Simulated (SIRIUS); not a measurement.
# TiPd (Pm-3m) in SIRIUS: reference runs

Aim: a first look at TiPd with PBEsol, on the cell as given and on a disturbed one, then over a range of volumes.

All numbers are computed with SIRIUS, more than one build; they aren't measurements. Logs are shortened: lines on timing, memory, paths and dates and some standing lists are left out, and cuts for length are marked. The log counts tension as positive stress, the text compression.

## Step 1: Starting point

Symmetry: Pm-3m, No. 221, cubic system. The conventional cell has a = 3.180 Å, b = 3.180 Å, c = 3.180 Å, α = 90.00°, β = 90.00°, γ = 90.00°. Around Pd (site symmetry m-3m) lie 8 Ti at 2.75 Å. Ti (site symmetry m-3m) has 8 Pd at 2.75 Å as nearest neighbours.

## Step 2: Single point, PBEsol (atoms moved at random, drawn with an rms of 0.05 Å)

Input file sirius.json:

```json
{
  "control": {
    "processing_unit": "cpu",
    "verbosity": 2,
    "num_bands_to_print": 23,
    "print_forces": true,
    "print_stress": true
  },
  "parameters": {
    "electronic_structure_method": "pseudopotential",
    "xc_functionals": ["XC_GGA_X_PBE_SOL", "XC_GGA_C_PBE_SOL"],
    "gk_cutoff": 9.2,
    "pw_cutoff": 18.4,
    "ngridk": [8, 8, 8],
    "shiftk": [0, 0, 0],
    "smearing": "fermi_dirac",
    "smearing_width": 0.0018374661,
    "num_bands": 23,
    "num_mag_dims": 0,
    "num_dft_iter": 100,
    "energy_tol": 1e-08,
    "density_tol": 1e-06
  },
  "iterative_solver": {
    "type": "davidson",
    "min_tolerance": 1e-09,
    "tolerance_scale": [0.1, 0.25]
  },
  "mixer": {
    "type": "anderson",
    "beta": 0.7,
    "max_history": 8
  },
  "settings": {
    "tol_ne": 1e-10,
    "pseudo_grid_cutoff": 6.5
  },
  "unit_cell": {
    "lattice_vectors": [
      [6.00932907631, 0.0, 0.0],
      [0.0, 6.00932907631, 0.0],
      [0.0, 0.0, 6.00932907631]
    ],
    "atom_coordinate_units": "lattice",
    "atom_types": ["Pd", "Ti"],
    "atom_files": {
      "Pd": "Pd.json",
      "Ti": "Ti.json"
    },
    "atoms": {
      "Pd": [
        [-0.01247, 0.003469, 0.002285]
      ],
      "Ti": [
        [0.511277, 0.499844, 0.500919]
      ]
    }
  }
}
```

Potentials or basis: PseudoDojo 0.4.1 PBEsol standard (scalar relativistic).

The run is started by

```console
> upf_to_json Pd.upf
> upf_to_json Ti.upf
> OMP_NUM_THREADS=1 sirius.scf --input=sirius.json --output=out.json --task=0
```

The program printed:

```text
[info] SIRIUS version : 7.10.0
[info] number of MPI ranks           : 1
[info] MPI grid                      : 1 1
[info] maximum number of OMP threads : 1
[fft] FFT context for density and potential
[fft] =====================================
[fft]   comm size                             : 1
[fft]   plane wave cutoff                     : 18.4
[fft]   grid size                             : 40 40 40   total : 64000
[fft]   grid limits                           : -19 20   -19 20   -19 20
[fft]   number of G-vectors within the cutoff : 11444
[fft]   local number of G-vectors             : 11444
[fft]   number of G-shells                    : 638
[fft] FFT context for coarse grid
[fft] =====================================
[fft]   comm size                             : 1
[fft]   plane wave cutoff                     : 18.4
[fft]   grid size                             : 40 40 40   total : 64000
[fft]   grid limits                           : -19 20   -19 20   -19 20
[fft]   number of G-vectors within the cutoff : 11444
[fft]   local number of G-vectors             : 11444
[fft]   number of G-shells                    : 638
[unit cell] lattice vectors
[unit cell]   a1 :       6.0093290763      0.0000000000      0.0000000000
[unit cell]   a2 :       0.0000000000      6.0093290763      0.0000000000
[unit cell]   a3 :       0.0000000000      0.0000000000      6.0093290763
[unit cell] reciprocal lattice vectors
[unit cell]   b1 :       1.0455718479      0.0000000000      0.0000000000
[unit cell]   b2 :       0.0000000000      1.0455718479      0.0000000000
[unit cell]   b3 :       0.0000000000      0.0000000000      1.0455718479
[unit cell] unit cell volume :       217.00910762 [a.u.^3]
[unit cell] 1/sqrt(omega)    :         0.06788300
[unit cell] MT volume        :         0.00000000 ( 0.00%)
[unit cell] IT volume        :       217.00910762 (100.00%)
[unit cell] number of atom types : 2
[unit cell] type id : 0 symbol : Pd mt_radius :  12.370000 num_atoms : 1
[unit cell] type id : 1 symbol : Ti mt_radius :  15.850000 num_atoms : 1
[unit cell] total number of atoms : 2
[unit cell] number of symmetry classes : 2
[unit cell] number of PAW atoms : 0
[unit cell] atom id  type id  class id             position                      vector_field
[unit cell] ------------------------------------------------------------------------------------------
[unit cell]      0        0        0     -0.01247   0.00347   0.00229      0.00000   0.00000   0.00000
[unit cell]      1        1        1      0.51128   0.49984   0.50092      0.00000   0.00000   0.00000
[unit cell] atom id         position (Cartesian, a.u.)
[unit cell] ---------------------------------------------
[unit cell]      0      -0.074936    0.020846    0.013731
[unit cell]      1       3.072432    3.003727    3.010187
[unit cell] class id : 0 atom id : 0
[unit cell] class id : 1 atom id : 1
[unit cell] minimum bond length:     5.105599
[unit cell] total number of pseudo wave-functions: 19
[sym] space group number   : 1
[sym] international symbol : P1
[sym] Hall symbol          : P 1
[sym] space group transformation matrix :
[sym]   1.0000  0.0000  0.0000
[sym]   0.0000  1.0000  0.0000
[sym]   0.0000  0.0000  1.0000
[sym] space group origin shift :
[sym]   0.0000  0.0000  0.0000
[sym] number of space group operations  : 1
[sym] number of magnetic group operations : 1
[sym] metric tensor error: 0.0000e+00
[sym] rotation matrix error: 0.0000e+00
[sym] symmetry operations
[... list of symmetry operations ...]
[atom type] label          : Pd
[atom type] --------------------------------------------------------------------------------
[atom type] symbol         : Pd
[atom type] name           :
[... 208 lines left out ...]
[find] | SCF iteration   4 out of 100|
[diagonalize] iterative solver tolerance (occupied, empty): 3.90625e-05 3.90625e-05
[... 65 lines left out ...]
[find] Free energy (E-TS)             :    -194.19688219 (Ha),    -388.39376438 (Ry)
[find] band gap (eV)                  :       0.00000000
[find] Efermi                         :       0.61652659
[find] iteration : 11, RMS : 1.544937215552e-06, energy difference : 1.009164407151e-06
[find] Hartree energy of density residual : 1.035367155133e-09
[find] | SCF iteration  12 out of 100|
[diagonalize] iterative solver tolerance (occupied, empty): 1e-09 1e-09
[diagonalize] average number of iterations: 1.55385
[find] Total energy                   :    -194.19581277 (Ha),    -388.39162554 (Ry)
[find] Free energy (E-TS)             :    -194.19688219 (Ha),    -388.39376438 (Ry)
[find] band gap (eV)                  :       0.00000000
[find] Efermi                         :       0.61652626
[find] iteration : 12, RMS : 3.978319992942e-07, energy difference : -4.073027071172e-08
[find] Hartree energy of density residual : 2.503290250228e-12
[find] bands are converged : true
[find] iterative solver converged : true
[find] +------------------------------+
[find] | SCF iteration  13 out of 100|
[find] +------------------------------+
[diagonalize] iterative solver tolerance (occupied, empty): 1e-09 1e-09
[diagonalize] average number of iterations: 1.10769
[diagonalize] Lowest band energies
[diagonalize] ik:    0   -2.506860   -1.488298   -1.247544   -1.247540   -1.247357   -0.615967   -0.615964   -0.615927    0.348303    0.429985    0.430707    0.506899    0.507593    0.507594    0.633213    0.634539    0.695560    0.695565    0.696244    0.908986    0.909023    0.910796    1.169605
[diagonalize] ik:    1   -2.506848   -1.488237   -1.247577   -1.247520   -1.247510   -0.616815   -0.615923   -0.615922    0.358576    0.433762    0.436560    0.505810    0.505831    0.508799    0.628557    0.635236    0.682753    0.682756    0.693226    0.866708    0.934557    0.934581    1.169141
[diagonalize] ik:    2   -2.506817   -1.488090   -1.248072   -1.247467   -1.247462   -0.618937   -0.615822   -0.615821    0.386939    0.443910    0.451985    0.501709    0.501721    0.513571    0.613089    0.636414    0.658156    0.658175    0.685760    0.789140    0.996932    0.996947    1.168151
[diagonalize] ik:    3   -2.506787   -1.487943   -1.248573   -1.247413   -1.247409   -0.621041   -0.615722   -0.615720    0.422623    0.456164    0.472887    0.497807    0.497809    0.518758    0.595538    0.619390    0.638624    0.638639    0.677905    0.736176    1.077330    1.077376    1.163017
[diagonalize] ik:    4   -2.506774   -1.487882   -1.248780   -1.247391   -1.247386   -0.621907   -0.615680   -0.615679    0.439607    0.462204    0.489130    0.496239    0.496250    0.521051    0.587317    0.596478    0.631469    0.631475    0.674512    0.723743    1.149281    1.149629    1.166202
[diagonalize] ...
[diagonalize] ik:  255   -2.506690   -1.487290   -1.249026   -1.249022   -1.247077   -0.620891   -0.620889   -0.615071    0.423355    0.434610    0.473602    0.473608    0.547043    0.590414    0.634114    0.634168    0.649234    0.696293    0.696296    0.700768    0.881327    0.908897    1.116886
[diagonalize] ik:  256   -2.506677   -1.487217   -1.248998   -1.248993   -1.247308   -0.620860   -0.620859   -0.615895    0.428369    0.444809    0.471159    0.471164    0.547280    0.590293    0.611601    0.611618    0.654948    0.701083    0.728510    0.728516    0.878468    0.907352    1.101557
[diagonalize] ik:  257   -2.506648   -1.487039   -1.248929   -1.248925   -1.247864   -0.620785   -0.620784   -0.617873    0.440531    0.465459    0.465462    0.473323    0.547856    0.582208    0.582216    0.588052    0.671198    0.701849    0.786605    0.786609    0.871570    0.904911    1.040734
[diagonalize] ik:  258   -2.506618   -1.486860   -1.248862   -1.248857   -1.248419   -0.620711   -0.620710   -0.619835    0.452723    0.460026    0.460027    0.513214    0.548434    0.562713    0.562716    0.577866    0.692189    0.702619    0.852792    0.852834    0.864986    0.907456    0.964346
[diagonalize] ik:  259   -2.506606   -1.486786   -1.248834   -1.248830   -1.248647   -0.620683   -0.620679   -0.620640    0.457762    0.457849    0.457851    0.548675    0.548844    0.555864    0.555976    0.555982    0.702939    0.702968    0.862614    0.911496    0.911986    0.914716    0.934038
[find] Charges and magnetic moments
[find] --------------------------------------------------------------------------------
[find] total charge          : 30.000000
[find] Energy
[find] --------------------------------------------------------------------------------
[find] valence_eval_sum               :     -12.22172295
[find] <rho|V^{XC}>                   :     -27.10126284
[find] <rho|E^{XC}>                   :     -29.09129696
[find] <mag|B^{XC}>                   :       0.00000000
[find] <rho|V^{H}>                    :      81.43977354
[find] one-electron contribution      :     -66.56023365 (Ha),    -133.12046730 (Ry)
[find] hartree contribution           :      40.71988677
[find] xc contribution                :     -29.09129696
[find] ewald contribution             :    -139.26417769
[find] PAW contribution               :       0.00000000
[find] smearing (-TS)                 :      -0.00106942
[find] SCF correction                 :       0.00000876
[find] Total energy                   :    -194.19581277 (Ha),    -388.39162554 (Ry)
[find] Free energy (E-TS)             :    -194.19688219 (Ha),    -388.39376438 (Ry)
[find] band gap (eV)                  :       0.00000000
[find] Efermi                         :       0.61652605
[find] iteration : 13, RMS : 8.593159495079e-08, energy difference : 2.192393822043e-09
[find] Hartree energy of density residual : 5.131284850570e-13
[find] bands are converged : true
[find] iterative solver converged : true
[find] converged after 14 SCF iterations!
[find] Charges and magnetic moments
[find] --------------------------------------------------------------------------------
[find] total charge          : 30.000000
[find] Energy
[find] --------------------------------------------------------------------------------
[find] valence_eval_sum               :     -12.22172295
[find] <rho|V^{XC}>                   :     -27.10126284
[find] <rho|E^{XC}>                   :     -29.09129696
[find] <mag|B^{XC}>                   :       0.00000000
[find] <rho|V^{H}>                    :      81.43977354
[find] one-electron contribution      :     -66.56023365 (Ha),    -133.12046730 (Ry)
[find] hartree contribution           :      40.71988677
[find] xc contribution                :     -29.09129696
[find] ewald contribution             :    -139.26417769
[find] PAW contribution               :       0.00000000
[find] smearing (-TS)                 :      -0.00106942
[find] SCF correction                 :       0.00000876
[find] Total energy                   :    -194.19581277 (Ha),    -388.39162554 (Ry)
[find] Free energy (E-TS)             :    -194.19688219 (Ha),    -388.39376438 (Ry)
[find] band gap (eV)                  :       0.00000000
[find] Efermi                         :       0.61652605
[ground_state] === stress tensor components [kbar] ===
[ground_state] === stress_kin ===
[ground_state] -62042.829967   -0.955642   -0.359931
[ground_state]    -0.955642-62030.746582    0.054045
[ground_state]    -0.359931    0.054045-62030.529552
[ground_state] === stress_har ===
[ground_state] -18260.690048   11.261674    4.244639
[ground_state]    11.261674-18470.489180   -0.654887
[ground_state]     4.244639   -0.654887-18474.811263
[ground_state] === stress_ewald ===
[ground_state] 63170.441984   24.568880    9.260520
[ground_state]    24.56888062822.075580   -1.430713
[ground_state]     9.260520   -1.43071362814.905037
[ground_state] === stress_vloc ===
[ground_state] 13177.811565  -34.320920  -12.936356
[ground_state]   -34.32092013723.893138    1.999059
[ground_state]   -12.936356    1.99905913735.157610
[ground_state] === stress_xc ===
[ground_state] -2549.089859    0.013505    0.005091
[ground_state]     0.013505-2549.182435   -0.000787
[ground_state]     0.005091   -0.000787-2549.184471
[ground_state] === stress_core ===
[ground_state] 13234.155080    0.025997    0.009796
[ground_state]     0.02599713233.923035   -0.001494
[ground_state]     0.009796   -0.00149413233.918468
[ground_state] === stress_nonloc ===
[ground_state] -6662.250207   -0.299099   -0.112813
[ground_state]    -0.299099-6663.331412    0.017955
[ground_state]    -0.112813    0.017955-6663.344538
[ground_state] === stress_us_nl ===
[ground_state] -6662.250207   -0.299099   -0.112813
[ground_state]    -0.299099-6663.331412    0.017955
[ground_state]    -0.112813    0.017955-6663.344538
[ground_state] === stress_total ===
[ground_state]    67.548547    0.294394    0.110945
[ground_state]     0.294394   66.142146   -0.016821
[ground_state]     0.110945   -0.016821   66.111291
[ground_state] ==== total Forces in Ha/bohr =====
[ground_state] atom:    0, force:       0.0040702     -0.0006286     -0.0002368
[ground_state] atom:    1, force:      -0.0040683      0.0006286      0.0002369
[ground_state] ==== ultrasoft contribution from Qij =====
[ground_state] atom:    0, force:       0.0000000      0.0000000      0.0000000
[ground_state] atom:    1, force:       0.0000000      0.0000000      0.0000000
[ground_state] ==== non-local contribution from Beta-projector =====
[ground_state] atom:    0, force:      -0.0075963      0.0011945      0.0004504
[ground_state] atom:    1, force:       0.0073004     -0.0011353     -0.0004280
[ground_state] ==== contribution from local potential =====
[ground_state] atom:    0, force:      -0.5824070      0.0896058      0.0337714
[ground_state] atom:    1, force:       0.5821583     -0.0895806     -0.0337620
[ground_state] ==== contribution from core density =====
[ground_state] atom:    0, force:       0.0010050     -0.0001550     -0.0000583
[ground_state] atom:    1, force:      -0.0004615      0.0000710      0.0000268
[ground_state] ==== Ewald forces from ions =====
[ground_state] atom:    0, force:       0.5930650     -0.0912734     -0.0344001
[ground_state] atom:    1, force:      -0.5930650      0.0912734      0.0344001
[~DFT_ground_state] local op. applied: 222645
[~DFT_ground_state] evp. work count: 41982.1
[~DFT_ground_state] number of iterative solver steps: 14244
```

It took 6.8 min on 1 thread of Arm Neoverse V2, shared host; peak memory 1.5 GiB.

What came out:

| Item | Value |
| --- | --- |
| Free energy | -5284.3664 eV |
| Pressure | -6.7 GPa |
| Largest force | 0.212 eV/Å |
| Band gap on the k mesh | none (metal or under the smearing width) |

Forces on the atoms (eV/Å):
```
Pd   0.209 -0.032 -0.012
Ti  -0.209  0.032  0.012
```

Caveat: this set's palladium file may shift the pressure by some GPa.

(Part 1 of 2 ends here.)
